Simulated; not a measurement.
# ThTi2O6 (C2/m): the equilibrium volume, part 2 of 2

At what volume is ThTi2O6 (C2/m) free of pressure?

DFT PBE, scalar-relativistic, plane waves, PAW.

## (4) Full relaxation

input.yaml reads:

```yaml
crystal:
  lattice:
    - [4.970675914, -1.9214052013, -0.000555363]
    - [4.970675914, 1.9214052013, -0.000555363]
    - [-3.4358581292, 0.0, 6.1859797698]
  atoms:
    - { symbol: Th, position: [0.0, 0.0, 0.0] }
    - { symbol: Ti, position: [0.8228754828, 0.8228754828, 0.3918343178] }
    - { symbol: Ti, position: [0.1771245172, 0.1771245172, 0.6081656822] }
    - { symbol: O, position: [0.2787328776, 0.2787328776, 0.4049419381] }
    - { symbol: O, position: [0.7212671224, 0.7212671224, 0.5950580619] }
    - { symbol: O, position: [0.9750709954, 0.9750709954, 0.3102108863] }
    - { symbol: O, position: [0.0249290046, 0.0249290046, 0.6897891137] }
    - { symbol: O, position: [0.6545212265, 0.6545212265, 0.1092931459] }
    - { symbol: O, position: [0.3454787735, 0.3454787735, 0.8907068541] }
basis:
  ecutwfc: 420
kpoints:
  mp_grid: { grid: [6, 6, 4] }
hamiltonian:
  xc: pbe
scf:
  occupations: { method: gaussian, width: 0.02 }
output:
  forces: true
  stress: true
  eigenvalues: true
relax:
  adjacent_minimum: "off"
  f_tol: 0.005
  max_steps: 80
  cell: { stress_tol: 0.05 }
```

Command:

```
$ dft run input.yaml --threads 8 --pin off --max-ram 14336MiB --backend cpu --events-out ev --progress --plain --runs-dir out
```

The log of the run:

```text
Warning: RAYON_NUM_THREADS=8 ignored (pool sized by the plan → 8); use --threads N
[... 10 set-up lines as earlier in the session ...]
Crystal: 9 atoms, lattice volume = 118.153 Å³
Basis set: ecut = 420 eV, 2311 PW (Γ), exchange–correlation on 72×72×96 points (8 copies of the dense FFT grid, shifted against one another)
Bands: 45, of which v1, the nominal top of the filled ones, is band 36 counted from 1 (35 counted from 0)
[... 2 set-up lines as earlier in the session ...]
k-points: 47 of 144
[... 10 set-up lines as earlier in the session ...]
SCF iter   1: F=—  HF=-21652.770496 eV  |F-HF|=—  |Δ(HF+E_count)|=         —  Δρ=2.78e-3  dr2=3.83e-3  ethr=1.77e-3  ⟨swp⟩=6.0  Hψ=8526  notcnv=0
preconditioner: auto → Resta (q_TF=auto, 2.512 Å⁻¹)  ε∞=6.3  [insulator: Δε(μ)=3.029 eV  Ē_g=10.895 eV  σ=0.020 eV  W_gap=1.00  n_scr=32 (ndim 8)  ℏωp=25.1 eV  f_vac=0.085  D(μ)=0.00/eV (n_scr^D=0)  ε∞_Penn≈6.3]
SCF iter   2: F=—  HF=-21652.773451 eV  |F-HF|=—  |Δ(HF+E_count)|=   2.95e-3  Δρ=1.49e-3  dr2=8.11e-4  ethr=5.32e-6  ⟨swp⟩=2.3  Hψ=4532  notcnv=0  defer=141
SCF iter   3: F=—  HF=-21652.774614 eV  |F-HF|=—  |Δ(HF+E_count)|=   1.16e-3  Δρ=7.65e-4  dr2=3.46e-4  ethr=1.13e-6  ⟨swp⟩=2.6  Hψ=3614  notcnv=0  defer=141
SCF iter   4: F=—  HF=-21652.774888 eV  |F-HF|=—  |Δ(HF+E_count)|=   2.74e-4  Δρ=1.84e-4  dr2=3.21e-5  ethr=4.80e-7  ⟨swp⟩=2.0  Hψ=2825  notcnv=0  defer=141
SCF iter   5: F=—  HF=-21652.774872 eV  |F-HF|=—  |Δ(HF+E_count)|=   1.57e-5  Δρ=5.60e-5  dr2=4.19e-6  ethr=4.46e-8  ⟨swp⟩=2.0  Hψ=2956  notcnv=0  defer=141
SCF iter   6: F=—  HF=-21652.774876 eV  |F-HF|=—  |Δ(HF+E_count)|=   4.18e-6  Δρ=4.41e-5  dr2=2.45e-6  ethr=5.82e-9  ⟨swp⟩=2.0  Hψ=3209  notcnv=0  defer=141
SCF iter   7: F=—  HF=-21652.774876 eV  |F-HF|=—  |Δ(HF+E_count)|=   2.77e-8  Δρ=1.16e-5  dr2=2.28e-7  ethr=3.41e-9  ⟨swp⟩=2.0  Hψ=2856  notcnv=0  defer=141
SCF iter   8: F=-21652.774877 eV  HF=-21652.774877 eV  |F-HF|=8.33e-9  |Δ(HF+E_count)|=   1.90e-7  Δρ=3.80e-6  dr2=1.98e-8  ethr=1.39e-10  ⟨swp⟩=11.1  Hψ=8727  notcnv=0
SCF 1 converged in 8 iterations: F = -21652.774877 eV  dr2 = 1.98e-8
relax step   1: F+E_penalty+E_count = -21652.77487659 eV  Δ(F+E_penalty+E_count) = +0.000e0 eV  max|allowed force component| = 3.693e-2 eV/Å  Δτ_max = 0.0000 Å  P = -0.143 GPa  Ω = 118.153 Å³  (8 SCF iters, dr2 threshold 1.00e-7 eV, accepted)
Crystal: 9 atoms, lattice volume = 118.178 Å³
Initial density: handed on by an earlier stage of this run
Initial wavefunctions: those handed on with the density
iter 1 solved again at ethr=3.99e-7 eV; its pass at ethr=3.10e-3 eV (dr2=2.87e-4 eV) is discarded
SCF iter   1: F=—  HF=-21652.775316 eV  |F-HF|=—  |Δ(HF+E_count)|=         —  Δρ=4.59e-4  dr2=2.89e-4  ethr=3.99e-7  ⟨swp⟩=2.4  Hψ=11224  notcnv=0
preconditioner: auto → Resta (q_TF=auto, 2.512 Å⁻¹)  ε∞=6.3  [insulator: Δε(μ)=3.048 eV  Ē_g=10.906 eV  σ=0.020 eV  W_gap=1.00  n_scr=32 (ndim 8)  ℏωp=25.1 eV  f_vac=0.087  D(μ)=0.00/eV (n_scr^D=0)  ε∞_Penn≈6.3]
SCF iter   2: F=—  HF=-21652.775246 eV  |F-HF|=—  |Δ(HF+E_count)|=   6.93e-5  Δρ=2.46e-4  dr2=5.77e-5  ethr=3.99e-7  ⟨swp⟩=2.1  Hψ=2794  notcnv=0
SCF iter   3: F=—  HF=-21652.775240 eV  |F-HF|=—  |Δ(HF+E_count)|=   6.00e-6  Δρ=1.46e-4  dr2=2.82e-5  ethr=8.01e-8  ⟨swp⟩=2.0  Hψ=3151  notcnv=0
SCF iter   4: F=—  HF=-21652.775237 eV  |F-HF|=—  |Δ(HF+E_count)|=   3.79e-6  Δρ=3.71e-5  dr2=1.96e-6  ethr=3.92e-8  ⟨swp⟩=2.0  Hψ=2822  notcnv=0
SCF iter   5: F=—  HF=-21652.775237 eV  |F-HF|=—  |Δ(HF+E_count)|=   8.91e-9  Δρ=2.03e-5  dr2=5.31e-7  ethr=5.63e-10  ⟨swp⟩=8.8  Hψ=9610  notcnv=0
SCF iter   6: F=-21652.775237 eV  HF=-21652.775237 eV  |F-HF|=2.09e-8  |Δ(HF+E_count)|=   3.79e-9  Δρ=8.35e-6  dr2=1.01e-7  ethr=5.63e-10  ⟨swp⟩=4.8  Hψ=7557  notcnv=0
SCF 2 converged in 6 iterations: F = -21652.775237 eV  dr2 = 1.01e-7
relax step   2: F+E_penalty+E_count = -21652.77523672 eV  Δ(F+E_penalty+E_count) = -3.601e-4 eV  max|allowed force component| = 3.269e-2 eV/Å  Δτ_max = 0.0049 Å  P = -0.080 GPa  Ω = 118.178 Å³  energy of the carried Pulay correction = -9.472e-5 eV  (6 SCF iters, dr2 threshold 4.05e-7 eV, accepted)
Crystal: 9 atoms, lattice volume = 118.092 Å³
Basis set: ecut = 420 eV, 2303 PW (Γ), exchange–correlation on 72×72×96 points (8 copies of the dense FFT grid, shifted against one another)
iter 1 solved again at ethr=5.04e-8 eV; its pass at ethr=3.10e-3 eV (dr2=3.63e-5 eV) is discarded
SCF iter   1: F=—  HF=-21652.775758 eV  |F-HF|=—  |Δ(HF+E_count)|=         —  Δρ=2.28e-4  dr2=3.76e-5  ethr=5.04e-8  ⟨swp⟩=3.0  Hψ=12232  notcnv=0
preconditioner: auto → Resta (q_TF=auto, 2.512 Å⁻¹)  ε∞=6.3  [insulator: Δε(μ)=3.053 eV  Ē_g=10.913 eV  σ=0.020 eV  W_gap=1.00  n_scr=32 (ndim 8)  ℏωp=25.1 eV  f_vac=0.087  D(μ)=0.00/eV (n_scr^D=0)  ε∞_Penn≈6.3]
SCF iter   2: F=—  HF=-21652.775724 eV  |F-HF|=—  |Δ(HF+E_count)|=   3.45e-5  Δρ=1.18e-4  dr2=1.20e-5  ethr=5.04e-8  ⟨swp⟩=2.0  Hψ=2970  notcnv=0
SCF iter   3: F=—  HF=-21652.775723 eV  |F-HF|=—  |Δ(HF+E_count)|=   1.23e-6  Δρ=6.36e-5  dr2=4.28e-6  ethr=1.67e-8  ⟨swp⟩=2.0  Hψ=2881  notcnv=0
SCF iter   4: F=—  HF=-21652.775722 eV  |F-HF|=—  |Δ(HF+E_count)|=   4.67e-7  Δρ=1.91e-5  dr2=4.75e-7  ethr=5.94e-9  ⟨swp⟩=2.0  Hψ=3015  notcnv=0
SCF iter   5: F=—  HF=-21652.775722 eV  |F-HF|=—  |Δ(HF+E_count)|=   2.34e-8  Δρ=1.11e-5  dr2=1.66e-7  ethr=6.60e-10  ⟨swp⟩=2.0  Hψ=3213  notcnv=0
SCF iter   6: F=-21652.775722 eV  HF=-21652.775722 eV  |F-HF|=1.07e-8  |Δ(HF+E_count)|=   2.15e-8  Δρ=3.43e-6  dr2=1.96e-8  ethr=1.07e-10  ⟨swp⟩=5.1  Hψ=7345  notcnv=0
SCF 3 converged in 6 iterations: F = -21652.775722 eV  dr2 = 1.96e-8
relax step   3: F+E_penalty+E_count = -21652.77572223 eV  Δ(F+E_penalty+E_count) = -4.855e-4 eV  max|allowed force component| = 1.401e-2 eV/Å  Δτ_max = 0.0017 Å  P = +0.054 GPa  Ω = 118.092 Å³  energy of the carried Pulay correction = +2.354e-4 eV  (6 SCF iters, dr2 threshold 7.74e-8 eV, accepted)
Crystal: 9 atoms, lattice volume = 118.106 Å³
iter 1 solved again at ethr=3.08e-8 eV; its pass at ethr=3.10e-3 eV (dr2=2.22e-5 eV) is discarded
SCF iter   1: F=—  HF=-21652.775770 eV  |F-HF|=—  |Δ(HF+E_count)|=         —  Δρ=1.66e-4  dr2=2.69e-5  ethr=3.08e-8  ⟨swp⟩=2.6  Hψ=10980  notcnv=0
preconditioner: auto → Resta (q_TF=auto, 2.512 Å⁻¹)  ε∞=6.3  [insulator: Δε(μ)=3.051 eV  Ē_g=10.911 eV  σ=0.020 eV  W_gap=1.00  n_scr=32 (ndim 8)  ℏωp=25.1 eV  f_vac=0.087  D(μ)=0.00/eV (n_scr^D=0)  ε∞_Penn≈6.3]
SCF iter   2: F=—  HF=-21652.775735 eV  |F-HF|=—  |Δ(HF+E_count)|=   3.46e-5  Δρ=9.01e-5  dr2=7.83e-6  ethr=3.08e-8  ⟨swp⟩=2.0  Hψ=2934  notcnv=0
SCF iter   3: F=—  HF=-21652.775734 eV  |F-HF|=—  |Δ(HF+E_count)|=   1.37e-6  Δρ=5.68e-5  dr2=3.43e-6  ethr=1.09e-8  ⟨swp⟩=2.0  Hψ=3214  notcnv=0
SCF iter   4: F=—  HF=-21652.775733 eV  |F-HF|=—  |Δ(HF+E_count)|=   6.60e-7  Δρ=9.07e-6  dr2=7.09e-8  ethr=4.76e-9  ⟨swp⟩=2.0  Hψ=3131  notcnv=0
SCF iter   5: F=-21652.775733 eV  HF=-21652.775733 eV  |F-HF|=1.11e-9  |Δ(HF+E_count)|=   3.18e-8  Δρ=2.41e-6  dr2=6.25e-9  ethr=4.46e-11  ⟨swp⟩=6.3  Hψ=8011  notcnv=0
SCF 4 converged in 5 iterations: F = -21652.775733 eV  dr2 = 6.25e-9
relax step   4: F+E_penalty+E_count = -21652.77573309 eV  Δ(F+E_penalty+E_count) = -1.086e-5 eV  max|allowed force component| = 7.527e-3 eV/Å  Δτ_max = 0.0010 Å  P = +0.008 GPa  Ω = 118.106 Å³  energy of the carried Pulay correction = +1.806e-4 eV  (5 SCF iters, dr2 threshold 3.21e-8 eV, accepted)
Crystal: 9 atoms, lattice volume = 118.080 Å³
iter 1 solved again at ethr=3.05e-8 eV; its pass at ethr=3.10e-3 eV (dr2=2.20e-5 eV) is discarded
SCF iter   1: F=—  HF=-21652.775871 eV  |F-HF|=—  |Δ(HF+E_count)|=         —  Δρ=1.43e-4  dr2=2.30e-5  ethr=3.05e-8  ⟨swp⟩=2.4  Hψ=10970  notcnv=0
preconditioner: auto → Resta (q_TF=auto, 2.512 Å⁻¹)  ε∞=6.3  [insulator: Δε(μ)=3.050 eV  Ē_g=10.911 eV  σ=0.020 eV  W_gap=1.00  n_scr=32 (ndim 8)  ℏωp=25.1 eV  f_vac=0.087  D(μ)=0.00/eV (n_scr^D=0)  ε∞_Penn≈6.3]
SCF iter   2: F=—  HF=-21652.775844 eV  |F-HF|=—  |Δ(HF+E_count)|=   2.67e-5  Δρ=8.45e-5  dr2=6.87e-6  ethr=3.05e-8  ⟨swp⟩=2.1  Hψ=2551  notcnv=0
SCF iter   3: F=—  HF=-21652.775840 eV  |F-HF|=—  |Δ(HF+E_count)|=   3.97e-6  Δρ=5.33e-5  dr2=3.80e-6  ethr=9.54e-9  ⟨swp⟩=2.0  Hψ=2968  notcnv=0
SCF iter   4: F=—  HF=-21652.775838 eV  |F-HF|=—  |Δ(HF+E_count)|=   1.78e-6  Δρ=1.20e-5  dr2=1.96e-7  ethr=5.28e-9  ⟨swp⟩=2.0  Hψ=2836  notcnv=0
SCF iter   5: F=—  HF=-21652.775838 eV  |F-HF|=—  |Δ(HF+E_count)|=   1.33e-8  Δρ=7.04e-6  dr2=5.46e-8  ethr=2.73e-10  ⟨swp⟩=2.0  Hψ=3134  notcnv=0
SCF iter   6: F=—  HF=-21652.775838 eV  |F-HF|=—  |Δ(HF+E_count)|=   8.16e-9  Δρ=2.55e-6  dr2=1.03e-8  ethr=7.58e-11  ⟨swp⟩=2.0  Hψ=3053  notcnv=0
SCF iter   7: F=-21652.775838 eV  HF=-21652.775838 eV  |F-HF|=7.46e-10  |Δ(HF+E_count)|=   4.47e-9  Δρ=7.73e-7  dr2=1.23e-9  ethr=4.92e-12  ⟨swp⟩=5.0  Hψ=7340  notcnv=0
SCF 5 converged in 7 iterations: F = -21652.775838 eV  dr2 = 1.23e-9
relax step   5: F+E_penalty+E_count = -21652.77583845 eV  Δ(F+E_penalty+E_count) = -1.054e-4 eV  max|allowed force component| = 1.044e-2 eV/Å  Δτ_max = 0.0020 Å  P = +0.010 GPa  Ω = 118.080 Å³  energy of the carried Pulay correction = +2.796e-4 eV  (7 SCF iters, dr2 threshold 3.54e-9 eV, accepted)
Crystal: 9 atoms, lattice volume = 118.091 Å³
iter 1 solved again at ethr=5.96e-9 eV; its pass at ethr=3.10e-3 eV (dr2=4.29e-6 eV) is discarded
SCF iter   1: F=—  HF=-21652.775836 eV  |F-HF|=—  |Δ(HF+E_count)|=         —  Δρ=9.27e-5  dr2=4.43e-6  ethr=5.96e-9  ⟨swp⟩=2.9  Hψ=11011  notcnv=0
preconditioner: auto → Resta (q_TF=auto, 2.512 Å⁻¹)  ε∞=6.3  [insulator: Δε(μ)=3.049 eV  Ē_g=10.909 eV  σ=0.020 eV  W_gap=1.00  n_scr=32 (ndim 8)  ℏωp=25.1 eV  f_vac=0.087  D(μ)=0.00/eV (n_scr^D=0)  ε∞_Penn≈6.3]
SCF iter   2: F=—  HF=-21652.775807 eV  |F-HF|=—  |Δ(HF+E_count)|=   2.91e-5  Δρ=4.75e-5  dr2=1.12e-6  ethr=5.96e-9  ⟨swp⟩=2.0  Hψ=2842  notcnv=0
SCF iter   3: F=—  HF=-21652.775807 eV  |F-HF|=—  |Δ(HF+E_count)|=   9.10e-8  Δρ=2.30e-5  dr2=4.90e-7  ethr=1.56e-9  ⟨swp⟩=2.0  Hψ=3153  notcnv=0
SCF iter   4: F=—  HF=-21652.775807 eV  |F-HF|=—  |Δ(HF+E_count)|=   5.92e-8  Δρ=3.80e-6  dr2=1.64e-8  ethr=6.81e-10  ⟨swp⟩=2.0  Hψ=2918  notcnv=0
SCF iter   5: F=-21652.775807 eV  HF=-21652.775807 eV  |F-HF|=3.64e-11  |Δ(HF+E_count)|=   6.70e-9  Δρ=1.45e-6  dr2=2.15e-9  ethr=9.46e-12  ⟨swp⟩=5.0  Hψ=7443  notcnv=0
SCF 6 converged in 5 iterations: F = -21652.775807 eV  dr2 = 2.15e-9
relax step   6: F+E_penalty+E_count = -21652.77580677 eV  Δ(F+E_penalty+E_count) = +3.168e-5 eV  max|allowed force component| = 2.336e-3 eV/Å  Δτ_max = 0.0007 Å  P = +0.001 GPa  Ω = 118.091 Å³  energy of the carried Pulay correction = +2.375e-4 eV  (5 SCF iters, dr2 threshold 6.81e-9 eV, accepted)
Initial wavefunctions: pseudopotential atomic-orbital guess (no wavefunctions were taken with the density)
iter 1 solved again at ethr=1.52e-8 eV; its pass at ethr=3.10e-3 eV (dr2=1.09e-5 eV) is discarded
SCF iter   1: F=—  HF=-21652.775633 eV  |F-HF|=—  |Δ(HF+E_count)|=         —  Δρ=4.92e-5  dr2=1.06e-7  ethr=1.52e-8  ⟨swp⟩=4.8  Hψ=16109  notcnv=0
SCF iter   2: F=—  HF=-21652.775641 eV  |F-HF|=—  |Δ(HF+E_count)|=   7.85e-6  Δρ=2.50e-5  dr2=2.79e-8  ethr=1.47e-10  ⟨swp⟩=2.0  Hψ=3804  notcnv=0
SCF iter   3: F=—  HF=-21652.775654 eV  |F-HF|=—  |Δ(HF+E_count)|=   1.29e-5  Δρ=3.74e-6  dr2=1.38e-8  ethr=3.87e-11  ⟨swp⟩=2.0  Hψ=3384  notcnv=0
SCF iter   4: F=—  HF=-21652.775654 eV  |F-HF|=—  |Δ(HF+E_count)|=   3.13e-8  Δρ=4.37e-7  dr2=1.09e-10  ethr=1.92e-11  ⟨swp⟩=2.0  Hψ=2901  notcnv=0
SCF iter   5: F=-21652.775654 eV  HF=-21652.775654 eV  |F-HF|=2.18e-10  |Δ(HF+E_count)|=  1.35e-10  Δρ=2.18e-7  dr2=3.18e-11  ethr=1.00e-12  ⟨swp⟩=6.6  Hψ=8348  notcnv=0
SCF 7 converged in 5 iterations: F = -21652.775654 eV  dr2 = 3.18e-11
relax step   7: F+E_penalty+E_count = -21652.77565365 eV  Δ(F+E_penalty+E_count) = +1.531e-4 eV  max|allowed force component| = 2.313e-3 eV/Å  Δτ_max = 0.0000 Å  P = -0.002 GPa  Ω = 118.091 Å³  stress off target by 2.08e-2 GPa  SCF on the basis re-selected at this cell (its energy is not comparable with the rows above)  (5 SCF iters)
basis re-selected at this cell: Δ(F+E_penalty+E_count) = +1.531e-4 eV, ΔP = -0.003 GPa vs the last step (what re-selecting the basis moved, of the pressure what is left beyond the Pulay correction that the steps carried, after the strain that the cell walked since its last selection, with what the two solves' SCF thresholds leave and, on support functions, any second-order correction that the steps lacked; it is no measure of the basis error at this ecutwfc). This SCF's stress stands 2.08e-2 GPa from its target on what of the cell is left free (relax.cell.stress_tol is 5.00e-2 GPa) and its largest allowed force component is 2.31e-3 eV/Å (relax.f_tol is 5.00e-3 eV/Å): within both
SCF converged after 5 iterations
Free energy (F): -21652.775654 eV
Harris-Foulkes:  -21652.775654 eV  (|F-HF|=2.18e-10)
Internal energy: -21652.775654 eV  (E = F + TS)
E sigma→0 (E₀):  -21652.775654 eV
Fermi energy:    9.648518 eV
--- Per-component energies (eV) ---
  E_band       = -452.935354
  E_kinetic    = 1825.287332
  E_local      = -5002.195280  (includes V_loc(G=0)·N_el)
  E_nonlocal   = 451.077242
  E_hartree    = 1929.176545
  E_xc         = -1030.848127
  E_vxc        = -991.677406  (∫ρ·V_xc dr)
  E_paw        = -15086.614618  (= ΣΔE_a)
  E_vpaw       = -593.795356  (= ΣTr[D̂ρ^β])
  E_aug_tail   = 0.014934  (compensation charges beyond the density's cutoff)
  E_ewald      = -4738.673681
  E_smearing   = -0.000000  (= −TS)
  E_closure    = 0.000000  (closes the sum)
  Σ components = -21652.775654   (vs F -21652.775654, Δ=0.00e0)
--- Forces (eV/Å), atoms counted from 1 ---
  atom   1  Th     0.00000000     0.00000000     0.00000000
  atom   2  Ti    -0.00070690     0.00000000    -0.00018056
  atom   3  Ti     0.00070690     0.00000000     0.00018056
  atom   4  O      0.00034400     0.00000000     0.00143987
  atom   5  O     -0.00034400     0.00000000    -0.00143987
  atom   6  O     -0.00005330     0.00000000     0.00042614
  atom   7  O      0.00005330     0.00000000    -0.00042614
  atom   8  O     -0.00231330     0.00000000    -0.00223513
  atom   9  O      0.00231330     0.00000000     0.00223513
  max |Σ_I F_I| component: 4.34e-19 eV/Å
--- Stress (GPa, compression-positive) ---
       -0.002515       0.000000      -0.016596
        0.000000      -0.012739       0.000000
       -0.016596       0.000000       0.008932
  P = ⅓ Tr σ = -0.0021 GPa (-0.021 kbar)
--- Band table (eV; the first three rows and the last of 47) ---
  k-point 0: bands = ["-47.9593", "-47.9311", "-28.2904", "-24.3609", "-24.2141", "-24.2055", "-24.1936", "-24.1546", "-24.1362", "-9.2083", "-8.9729", "-8.9651", "-8.0404", "-7.9255", "-7.8682", "-6.2842", "-5.0612", "-4.6363", "4.1889", "4.3714", "4.3914", "4.8914", "5.0656", "5.1746", "5.3341", "5.5818", "6.3067", "6.5596", "6.6070", "6.8783", "7.2659", "7.3078", "7.4718", "7.5294", "7.8434", "8.0939", "11.3475", "11.4549", "11.8306", "12.0906", "12.4842", "12.4939", "13.2989", "13.4955", "13.5514"]
  k-point 1: bands = ["-47.9593", "-47.9311", "-28.2907", "-24.3611", "-24.2143", "-24.2044", "-24.1936", "-24.1546", "-24.1361", "-9.4597", "-9.0796", "-8.4661", "-8.1321", "-7.9101", "-7.8626", "-6.2838", "-5.1783", "-4.6207", "4.2959", "4.4905", "4.5504", "4.6251", "4.9731", "5.1406", "5.4904", "5.8143", "6.2947", "6.3010", "6.6655", "6.9868", "7.1444", "7.3452", "7.4565", "7.4949", "7.7542", "7.8796", "11.2729", "11.5530", "11.9001", "12.0732", "12.4642", "12.4935", "13.3602", "13.4229", "13.6931"]
  k-point 2: bands = ["-47.9593", "-47.9311", "-28.2910", "-24.3613", "-24.2144", "-24.2032", "-24.1936", "-24.1546", "-24.1360", "-9.6202", "-9.0065", "-8.2891", "-8.1898", "-7.8993", "-7.8195", "-6.2835", "-5.3231", "-4.5920", "4.1912", "4.6291", "4.7202", "4.8279", "4.8794", "5.0231", "5.6880", "5.7570", "6.2340", "6.2809", "6.7369", "6.9196", "7.0868", "7.3312", "7.3334", "7.4458", "7.5281", "7.9467", "11.2303", "11.6174", "11.9962", "12.0268", "12.4449", "12.4911", "13.4379", "13.4494", "13.7260"]
  k-point 46: bands = ["-47.9460", "-47.9445", "-28.2898", "-24.3273", "-24.2761", "-24.2043", "-24.1672", "-24.1478", "-24.1440", "-9.3736", "-9.0649", "-8.6949", "-8.0152", "-7.8650", "-7.8485", "-6.2903", "-5.3230", "-4.5830", "4.2593", "4.3899", "4.4484", "5.0425", "5.2552", "5.5986", "5.7400", "6.2746", "6.3033", "6.4225", "6.4374", "6.4880", "6.8956", "7.0161", "7.0316", "7.4219", "7.7927", "7.8479", "11.1732", "11.5669", "11.9664", "12.0169", "12.3686", "12.5629", "13.4589", "13.4607", "13.5487"]
--- Relaxed structure (6 steps of the walk, 6 accepted, 1 SCFs on fresh bases) ---
  F+E_penalty+E_count = -21652.77565365 eV   max|allowed force component| = 2.313e-3 eV/Å   (the final SCF, on the basis selected at the relaxed cell)
  cell:  # Å, volume = 118.0910 Å³
    - [4.972921420831334, -1.9206483380238484, -0.010450149182121568]
    - [4.972921420831334, 1.9206483380238484, -0.010450149182121568]
    - [-3.4497239269143427, -1.6723983580080071e-21, 6.189226875984558]
  atoms:
    - { symbol: Th, position: [-6.665181205258989e-21, -6.665181205258989e-21, -1.1967691998150771e-24] }
    - { symbol: Ti, position: [0.8233432072025355, 0.8233432072025355, 0.3926337963986971] }
    - { symbol: Ti, position: [0.17665679279746416, 0.17665679279746416, 0.6073662036013028] }
    - { symbol: O, position: [0.27862209232360724, 0.27862209232360724, 0.4047781454320127] }
    - { symbol: O, position: [0.7213779076763925, 0.7213779076763925, 0.595221854567987] }
    - { symbol: O, position: [0.9748876793544536, 0.9748876793544536, 0.31037638461831596] }
    - { symbol: O, position: [0.025112320645546027, 0.025112320645546027, 0.6896236153816835] }
    - { symbol: O, position: [0.6545039692788371, 0.6545039692788371, 0.10965875488045367] }
    - { symbol: O, position: [0.3454960307211626, 0.3454960307211626, 0.8903412451195462] }
```

Run time: 25 s. Hardware: 8 threads of Intel Xeon Platinum 8259CL at 2.50GHz (Skylake/Cascade Lake), shared host; peak memory 0.83 GiB.

Step by step:

| step | energy from step 1 (meV/atom) | largest force component (eV/Å) | pressure (GPa) | volume (Å³/atom) |
| --- | --- | --- | --- | --- |
| 1 | 0.0 | 0.037 | -0.14 | 13.128 |
| 2 | 0.0 | 0.033 | -0.08 | 13.131 |
| 3 | -0.1 | 0.014 | 0.05 | 13.121 |
| 4 | -0.1 | 0.008 | 0.01 | 13.123 |
| 5 | -0.1 | 0.010 | 0.01 | 13.120 |
| 6 | -0.1 | 0.002 | 0.00 | 13.121 |
| 7 | -0.1 | 0.002 | 0.00 | 13.121 |

Step 1 is the start. Step 7 repeats the geometry before it on a plane-wave basis chosen anew for the final cell, which leaves the energy as it was.

Read off: volume 13.121 Å³/atom, pressure 0.00 GPa, mesh gap 3.05 eV.

## (5) Pressure against volume so far

| step | level | mesh | relaxed | volume (Å³/atom) | pressure (GPa) |
| --- | --- | --- | --- | --- | --- |
| 2 | PBE | 6×6×4 | nothing | 13.246 | -1.25 |
| 3 | PBE | 6×6×4 | all | 13.128 | -0.14 |
| 4 | PBE | 6×6×4 | all | 13.121 | 0.00 |

How the cell compares, before and after:

| cell as typed | before | after | change |
| --- | --- | --- | --- |
| a (Å) | 5.322 | 5.331 | +0.2 % |
| b (Å) | 5.322 | 5.331 | +0.2 % |
| c (Å) | 7.106 | 7.086 | -0.3 % |
| α (°) | 116.71 | 117.12 | +0.41° |
| β (°) | 116.71 | 117.12 | +0.41° |
| γ (°) | 42.54 | 42.24 | -0.31° |
| volume (Å³/atom) | 13.246 | 13.121 | -0.9 % |
| shortest distance (Å) | 1.848 | 1.863 | +0.8 % |
| space group | C2/m | C2/m | same |

## (6) What came out

The summary covers parts 1 to 2. Changes of volume or cell count from the first structure of part 1.

| quantity | value |
| --- | --- |
| volume | 13.121 Å³/atom |
| pressure | 0.00 GPa |
| conventional cell | a = 9.946 Å, b = 3.841 Å, c = 7.086 Å, α = 90.00°, β = 119.25°, γ = 90.00° |
| gap on the mesh | 3.05 eV |

What this shows: From the first run shown, the volume went from 13.25 to 13.12 Å³/atom (-0.9 %) in 3 runs, where the pressure is zero within 0.01 GPa. Spin–orbit coupling is left out, though the cell holds Th; in elements this heavy it can shift levels and gaps by tenths of an eV.

The gaps are Kohn-Sham values of a semilocal functional, not quasiparticle or optical gaps. Such gaps usually fall short of the measured ones.
